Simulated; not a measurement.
# Defect calculation, host SiGe

The calculation used an electronic-structure code, DFT PBE, scalar-relativistic, plane waves, PAW. Settings: 420 eV cutoff, 2×2×2 k-mesh, shifted by half a step, Gaussian smearing of 0.01 eV, collinear spin in charge +1, -1 alone.

Host crystal, relaxed:

```
CELL_PARAMETERS angstrom
0.00000 2.79912 2.79912
2.79912 0.00000 2.79912
2.79912 2.79912 0.00000
ATOMIC_POSITIONS crystal
Si 0.00000 0.00000 0.00000
Ge 0.75000 0.75000 0.75000
```

Supercell of 32 atoms, rows in host cell vectors: 3 -1 -1; -1 3 -1; -1 -1 3. Atoms relax at the host's cell, keeping the symmetry that the supercell leaves at the site. The cell is small, so energies carry finite-size errors of tenths of an eV. The host's Kohn–Sham gap is 0.61 eV. Atoms are taken from and returned to the elements' standard states. Charged cells are corrected for image charges with the computed static dielectric tensor (mean 15.2) and aligned with the host's potential at far atoms (alignment terms reach 0.22 eV; the program doubts the alignment in some charges, where it is up to 0.22 eV). No band-filling term is added, and the Fermi level counts from the host's valence band top.

The defect is a foreign atom on a Ge site at (0.750, 0.750, 0.750) of the host cell.

```tsv
charge	E_f at the valence band top (eV)	over the neutral state (eV)	moment (μB)	largest move (Å)	atoms near the site
+1	1.30	0.79	0.50	0.15	4 Si at 2.58 Å
0	0.51	0.00	0.00	0.13	4 Si at 2.55 Å
-1	1.22	0.71	0.50	0.14	4 Si at 2.56 Å
```

Among the charges computed the stable one is 0 at the valence band top and stays so across the gap. In charge +1, -1 the extra carrier would gain by moving to a band edge of the host, so it isn't bound in the gap. In charge +1, -1 the cell has partly filled bands: a level of the defect may be part filled, the carrier may sit in the host's bands, or levels may cross between the k points, so transitions that involve it are doubtful. Fractional moments come from partly filled bands of the small cell.

Question: Which element is it? Judge by the nearest distance in charge 0 and covalent radii.
A. Ni
B. P
C. Zr
D. Zn
E. Sn

Answer: E. The nearest neighbour is Si at 2.55 Å, and the summed covalent radii with Si are 2.35 Å for Ni, 2.18 Å for P, 2.50 Å for Sn, 2.33 Å for Zn, 2.86 Å for Zr, so Sn fits best. Bonds can miss such sums by a tenth of an ångström or more.

Cost: 7 of the runs behind this (inputs of 2 to 32 atoms) took 1.4 to 99 s of wall time each (median 7.3 s), on 1 to 4 threads (processor not recorded). Of these: PBE single point, 7.3 s on 4 threads; PBE relaxation (3 runs), 51 to 99 s each on 4 threads. Launch command of the longest: `dft run input.yaml --threads 4 --pin off --max-ram 6144MiB --backend cpu --events-out ev --progress --plain --runs-dir out`. This isn't a like-for-like benchmark. The program was a development build.
